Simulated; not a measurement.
## WS2: hydrostatic pressure series

Theory: DFT PBE, scalar-relativistic, plane waves, PAW. (420 eV cutoff, 12×12×2 k-mesh, Gaussian smearing of 0.02 eV, no spin polarisation)

Reference structure (relaxed):

```yaml
crystal:
  lattice:
    - [3.18778, 0.00000, 0.00000]
    - [-1.59389, 2.76069, 0.00000]
    - [0.00000, 0.00000, 14.87128]
  atoms:
    - { symbol: W, position: [0.33333, 0.66667, 0.25000] }
    - { symbol: W, position: [0.66667, 0.33333, 0.75000] }
    - { symbol: S, position: [0.33333, 0.66667, 0.64435] }
    - { symbol: S, position: [0.66667, 0.33333, 0.14435] }
    - { symbol: S, position: [0.33333, 0.66667, 0.85565] }
    - { symbol: S, position: [0.66667, 0.33333, 0.35565] }
```

Cell and atoms are relaxed at each pressure within the symmetry of the start, at zero temperature, so transitions that lower the symmetry aren't seen. The k-mesh given is that at zero pressure and may differ at others. a, b and c are the lengths of the cell vectors above. ΔH is E + PV over the energy at zero pressure. Gaps are Kohn–Sham gaps over the whole zone.

Spin-orbit coupling is left out, which matters for the bands and energies of heavy elements.

| P (GPa) | V (Å³/atom) | V/V0 | a (Å) | b (Å) | c (Å) | ΔH (eV/atom) | gap (eV) |
| --- | --- | --- | --- | --- | --- | --- | --- |
| 0 | 21.81 | 1.000 | 3.188 | 3.188 | 14.871 | 0.000 | 1.63 |
| 3 | ? | ? | ? | ? | ? | ? | ? |
| 8 | 16.59 | 0.761 | 3.126 | 3.126 | 11.766 | 0.889 | 0.69 |
| 15 | 15.59 | 0.715 | 3.083 | 3.083 | 11.367 | 1.590 | 0.43 |
| 30 | ? | ? | ? | ? | ? | ? | ? |
| 60 | 12.68 | 0.581 | 2.893 | 2.893 | 10.498 | 5.492 | metal |

**Question.** What stands in the row for 3 GPa?

**Answer.** V 17.89 Å³/atom; V/V0 0.820; a 3.163 Å; b 3.163 Å; c 12.391 Å; ΔH 0.354 eV/atom; gap 0.99 eV.

**Question.** What stands in the row for 30 GPa?

**Answer.** V 14.27 Å³/atom; V/V0 0.654; a 3.006 Å; b 3.006 Å; c 10.936 Å; ΔH 2.983 eV/atom; gap 0.01 eV.

Time and hardware: 11 of the runs behind this (inputs of 6 atoms) took 5.1 to 56 s of wall time each (median 17 s), on 1 to 4 threads of Arm Neoverse V1 or Arm Neoverse V2. Among them: PBE cell relaxation, 5.1 s on 4 threads. Launch command of the longest: `dft run input.yaml --threads 1 --pin off --max-ram 2560MiB --backend cpu --events-out ev --progress --plain --runs-dir out`. The hosts were shared with other jobs. The program was a development build.
